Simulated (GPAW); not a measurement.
The system is NbIr.

```
Ir Nb
1.0
     2.85035    0.00000    0.00000
     0.00000    2.85035    0.00000
     0.00000    0.00000    3.86100
Ir Nb
1 1
Direct
  0.00000 0.00000 0.00000
  0.50000 0.50000 0.50000
```

Base run:

| Property | Result |
| --- | --- |
| Program | GPAW 26.7.0 |
| Functional | BLYP |
| Potentials or basis | PAW data sets generated in the run's folder for this functional |
| Cutoff | 600 eV |
| Basis | pw |
| k mesh | 9 × 9 × 7 |
| Occupations | fermi-dirac, width 0.05 eV |
| Spin | no spin polarisation |

Its results: band gap on the k mesh none (metal or under the smearing width); pressure 15.6 GPa.

Task: After a change of settings the same cell gave: band gap on the k mesh none (metal or under the smearing width); pressure 5.3 GPa. Which change was it?
A. functional from BLYP to RPBE; potentials or basis from PAW data sets generated in the run's folder for this functional to the program's PAW data sets (release 1.2.1) made for this functional
B. functional from BLYP to SCAN; potentials or basis from PAW data sets generated in the run's folder for this functional to GPAW PAW data sets (gpaw-data 1.2.1)
C. functional from BLYP to PW91
D. functional from BLYP to LDA; potentials or basis from PAW data sets generated in the run's folder for this functional to the program's PAW data sets (release 1.2.1) made for this functional

Result: C.

PW91 binds more tightly than BLYP, so the same cell stands under less pressure.

Runs at the PBE level aren't shown here.

Cost: 8 timed runs behind this (inputs of 2 atoms) took 40 s to 2.6 min of wall time each (median 44 s), on one thread of Arm Neoverse V1. For example: LDA single point, 41 s; RPBE single point, 43 s; BLYP single point, 44 s; PW91 single point, 49 s; SCAN single point, 2.6 min. Each time covers all that its run computed. The hosts were shared with other jobs.
